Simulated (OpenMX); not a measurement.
# AlN (Fm-3m) in OpenMX: reference runs

Aim: a first look at AlN with PBE, on the cell as given.

Everything below comes from runs of OpenMX 3.8.5. Logs are shortened: lines on timing, memory, paths and dates and some standing lists are left out, and cuts for length are marked.

## (1) The crystal as given

The structure is cubic, space group Fm-3m (No. 225). Conventional cell: a = 4.069 Å, b = 4.069 Å, c = 4.069 Å, α = 90.00°, β = 90.00°, γ = 90.00°. Around Al (site symmetry m-3m) lie 6 N at 2.03 Å. Around N (site symmetry m-3m) lie 6 Al at 2.03 Å.

Measurements of this composition are mostly on another form, of space group No. 186.

## (2) Single point, PBE

File AlN.dat:

```
System.CurrrentDirectory             ./
System.Name                          AlN
DATA.PATH                            ./DFT_DATA13
level.of.stdout                      1
level.of.fileout                     0
Species.Number                       2
<Definition.of.Atomic.Species
  Al  Al7.0-s2p2d1           Al_PBE13
  N   N6.0-s2p2d1            N_PBE13
Definition.of.Atomic.Species>

Atoms.Number                         2
Atoms.SpeciesAndCoordinates.Unit     FRAC
<Atoms.SpeciesAndCoordinates
    1  Al    0.5000000000    0.5000000000    0.5000000000   1.500  1.500
    2  N     0.0000000000    0.0000000000    0.0000000000   2.500  2.500
Atoms.SpeciesAndCoordinates>

Atoms.UnitVectors.Unit               Ang
<Atoms.UnitVectors
     0.0000000000    2.0345180000    2.0345180000
     2.0345180000    0.0000000000    2.0345180000
     2.0345180000    2.0345180000    0.0000000000
Atoms.UnitVectors>

scf.XcType                           GGA-PBE
scf.SpinPolarization                 off
scf.ElectronicTemperature            580.226
scf.energycutoff                     400.0
scf.maxIter                          100
scf.EigenvalueSolver                 band
scf.Kgrid                            11 11 11
scf.Mixing.Type                      rmm-diisk
scf.Init.Mixing.Weight               0.05
scf.Min.Mixing.Weight                0.001
scf.Max.Mixing.Weight                0.3
scf.Mixing.History                   25
scf.Mixing.StartPulay                8
scf.criterion                        1.0e-8
scf.stress.tensor                    on
MD.Type                              nomd
```

Potentials or basis: OpenMX 2013 PBE set, Al7.0-s2p2d1, N6.0-s2p2d1, grid cutoff 400 Ry.

Launch:

```sh
$ openmx AlN.dat -nt 1 > AlN.std
```

AlN.out:

```text
Required cutoff energy (Ryd) for 3D-grids = 400.0000
      Used cutoff energy (Ryd) for 3D-grids = 392.6055, 392.6055, 392.6055
  Num. of grids of a-, b-, and c-axes = 28, 28, 28

  Num.Grid1.    28
  Num.Grid2.    28
  Num.Grid3.    28

  Cell_Volume =    113.660905762388 (Bohr^3)
  GridVol     =      0.005177701611 (Bohr^3)
  Cell vectors (bohr) of the grid cell (gtv)
    gtv_a =  0.000000000000,  0.137310054958,  0.137310054958
    gtv_b =  0.137310054958,  0.000000000000,  0.137310054958
    gtv_c =  0.137310054958,  0.137310054958,  0.000000000000
    |gtv_a| =  0.194185741972
    |gtv_b| =  0.194185741972
    |gtv_c| =  0.194185741972

***********************************************************

***********************************************************
                  SCF history at MD= 1
***********************************************************

   SCF=   1  NormRD=  1.000000000000  Uele= -4.679322272360
   SCF=   2  NormRD=  1.702912828892  Uele= -4.611537732343
   SCF=   3  NormRD=  1.649908929633  Uele= -4.597256513404
   SCF=   4  NormRD=  0.844582760895  Uele= -4.377347026859
   SCF=   5  NormRD=  0.399711850861  Uele= -4.233828601034
   SCF=   6  NormRD=  0.269340757857  Uele= -4.183571484827
   SCF=   7  NormRD=  0.194437528436  Uele= -4.166773100564
   SCF=   8  NormRD=  0.138366859686  Uele= -4.159883764838
   SCF=   9  NormRD=  0.009700136213  Uele= -4.151198023763
   SCF=  10  NormRD=  0.001114015213  Uele= -4.149441864682
   SCF=  11  NormRD=  0.000073220558  Uele= -4.149428393588
   SCF=  12  NormRD=  0.000013552870  Uele= -4.149449044586
   SCF=  13  NormRD=  0.000002471823  Uele= -4.149446291454
   SCF=  14  NormRD=  0.000000617224  Uele= -4.149445829272
   SCF=  15  NormRD=  0.000000055692  Uele= -4.149445689301
   SCF=  16  NormRD=  0.000000001585  Uele= -4.149445675814
   SCF=  17  NormRD=  0.000000000033  Uele= -4.149445675427

***********************************************************
        Total energy (Hartree) at MD = 1
***********************************************************

  Uele.         -4.149445675427

  Ukin.          8.564735154240
  UH0.        -283.518974637454
  UH1.           0.039301127317
  Una.          -8.816773982774
  Unl.           0.201088810146
  Uxc0.         -2.031768478262
  Uxc1.         -2.031768478262
  Ucore.       275.005323894686
  Uhub.          0.000000000000
  Ucs.           0.000000000000
  Uzs.           0.000000000000
  Uzo.           0.000000000000
  Uef.           0.000000000000
  UvdW           0.000000000000
  Utot.        -12.588836590365

  Note:
[... 19 lines left out ...]
  (see also PRB 72, 045121(2005) for the energy contributions)

  Chemical potential (Hartree)      -0.234375000000

***********************************************************
           Eigenvalues (Hartree) of SCF KS-eq.
***********************************************************

   Chemical Potential (Hatree) =  -0.23437500000000
   Number of States            =   7.99999999999997
   Eigenvalues
              Up-spin           Down-spin

   kloop=0
   k1=  -0.45454 k2=  -0.45455 k3=  -0.45454

    1   -0.81401736259913  -0.81401736259913
    2   -0.58158040139724  -0.58158040139724
    3   -0.32548933868306  -0.32548933868306
    4   -0.32548920201089  -0.32548920201089
    5   -0.02261406171295  -0.02261406171295
    6    0.12508682750889   0.12508682750889
    7    0.12508704839943   0.12508704839943
    8    0.19274821058874   0.19274821058874
    9    0.32252305349291   0.32252305349291
   10    0.46071654383106   0.46071654383106
   [... 16 higher levels ...]

   kloop=1
   k1=  -0.45454 k2=  -0.45455 k3=  -0.36363

    1   -0.81731707958523  -0.81731707958523
    2   -0.56501483537270  -0.56501483537270
    3   -0.34391839352648  -0.34391839352648
    4   -0.33288803541235  -0.33288803541235
    5   -0.00386172289556  -0.00386172289556
    6    0.09325915313365   0.09325915313365
    7    0.14659715632715   0.14659715632715
    8    0.18185124349481   0.18185124349481
    9    0.35150372658018   0.35150372658018
   10    0.41813089442805   0.41813089442805
   [... 16 higher levels ...]

   [... 663 further k-points ...]

   kloop=665
   k1=   0.00000 k2=  -0.00000 k3=   0.00000

    1   -0.92661495526231  -0.92661495526231
    2   -0.28321308147035  -0.28321308147035
    3   -0.28304359890674  -0.28304359890674
    4   -0.28304359542915  -0.28304359542915
    5   -0.07244542907808  -0.07244542907808
    6    0.15800031690099   0.15800031690099
    7    0.15817920087483   0.15817920087483
    8    0.15817921347930   0.15817921347930
    9    0.36285573943339   0.36285573943339
   10    0.36285577390212   0.36285577390212
   [... 16 higher levels ...]

***********************************************************
                   Mulliken populations
***********************************************************

  Total spin moment (muB)   0.000000000

                    Up spin      Down spin     Sum           Diff
      1   Al      1.006626014  1.006626014   2.013252029   0.000000000
      2    N      2.993373986  2.993373986   5.986747971   0.000000000

 Sum of MulP: up   =     4.00000 down          =     4.00000
              total=     8.00000 ideal(neutral)=     8.00000

  Decomposed Mulliken populations

    1   Al          Up spin      Down spin     Sum           Diff
            multiple
  s           0    0.285960087  0.285960087   0.571920175   0.000000000
   sum over m      0.285960087  0.285960087   0.571920175   0.000000000
  s           1    0.037455801  0.037455801   0.074911602   0.000000000
   sum over m      0.037455801  0.037455801   0.074911602   0.000000000
   sum over m+mul  0.323415888  0.323415888   0.646831777   0.000000000
  px          0    0.074921333  0.074921333   0.149842667   0.000000000
  py          0    0.074921031  0.074921031   0.149842061   0.000000000
  pz          0    0.074921037  0.074921037   0.149842073   0.000000000
   sum over m      0.224763401  0.224763401   0.449526801   0.000000000
  px          1    0.015483239  0.015483239   0.030966478   0.000000000
  py          1    0.015483370  0.015483370   0.030966740   0.000000000
  pz          1    0.015483374  0.015483374   0.030966747   0.000000000
   sum over m      0.046449983  0.046449983   0.092899966   0.000000000
   sum over m+mul  0.271213384  0.271213384   0.542426767   0.000000000
  d3z^2-r^2   0    0.128575153  0.128575153   0.257150307   0.000000000
  dx^2-y^2    0    0.128575217  0.128575217   0.257150434   0.000000000
  dxy         0    0.051615438  0.051615438   0.103230876   0.000000000
  dxz         0    0.051615447  0.051615447   0.103230894   0.000000000
  dyz         0    0.051615487  0.051615487   0.103230975   0.000000000
   sum over m      0.411996742  0.411996742   0.823993485   0.000000000
   sum over m+mul  0.411996742  0.411996742   0.823993485   0.000000000

    2    N          Up spin      Down spin     Sum           Diff
            multiple
  s           0    0.853942035  0.853942035   1.707884070   0.000000000
   sum over m      0.853942035  0.853942035   1.707884070   0.000000000
  s           1    0.007890432  0.007890432   0.015780864   0.000000000
   sum over m      0.007890432  0.007890432   0.015780864   0.000000000
   sum over m+mul  0.861832467  0.861832467   1.723664934   0.000000000
  px          0    0.712621768  0.712621768   1.425243536   0.000000000
  py          0    0.712621960  0.712621960   1.425243919   0.000000000
  pz          0    0.712621946  0.712621946   1.425243892   0.000000000
   sum over m      2.137865674  2.137865674   4.275731347   0.000000000
  px          1   -0.005274245 -0.005274245  -0.010548490   0.000000000
  py          1   -0.005274269 -0.005274269  -0.010548539   0.000000000
  pz          1   -0.005274274 -0.005274274  -0.010548547   0.000000000
   sum over m     -0.015822788 -0.015822788  -0.031645576   0.000000000
   sum over m+mul  2.122042886  2.122042886   4.244085771   0.000000000
  d3z^2-r^2   0    0.002058196  0.002058196   0.004116393   0.000000000
  dx^2-y^2    0    0.002058199  0.002058199   0.004116398   0.000000000
  dxy         0    0.001794079  0.001794079   0.003588158   0.000000000
  dxz         0    0.001794079  0.001794079   0.003588158   0.000000000
  dyz         0    0.001794080  0.001794080   0.003588160   0.000000000
   sum over m      0.009498633  0.009498633   0.018997266   0.000000000
   sum over m+mul  0.009498633  0.009498633   0.018997266   0.000000000

***********************************************************
       xyz-coordinates (Ang) and forces (Hartree/Bohr)
***********************************************************

<coordinates.forces
  2
    1    Al     2.03452   2.03452   2.03452   0.000000000293 -0.000000000002 -0.000000000000
    2     N     0.00000   0.00000   0.00000  -0.000000000293  0.000000000002 -0.000000000000
coordinates.forces>

***********************************************************
       Fractional coordinates of the final structure
***********************************************************

     1     Al     0.50000000000000   0.50000000000000   0.50000000000000
     2      N     0.00000000000000   0.00000000000000   0.00000000000000
```

Wall time 79 s (1 thread of Arm Neoverse V2, shared host); peak memory 0.51 GiB.

Results:

```
Free energy            : -342.5597 eV
Pressure               : -2.3 GPa
Band gap on the k mesh : 4.67 eV, indirect (least direct gap 5.73 eV)
Mulliken charges       : Al +0.99; N -0.99 e
```

Levels at points of the mesh, in eV from the valence-band top:
```tsv
k point	band 1	band 2	band 3	band 4	band 5	band 6	band 7	band 8	band 9
(0.00, 0.00, 0.00)	-17.51	0.00	0.00	0.00	5.73	12.00	12.01	12.01	17.58
```

Caveat: Mulliken charges move with the basis; an odd mesh through Γ misses points on the zone boundary, where band edges often lie; the basis of atomic orbitals isn't converged, which shifts pressures, moduli and gaps.
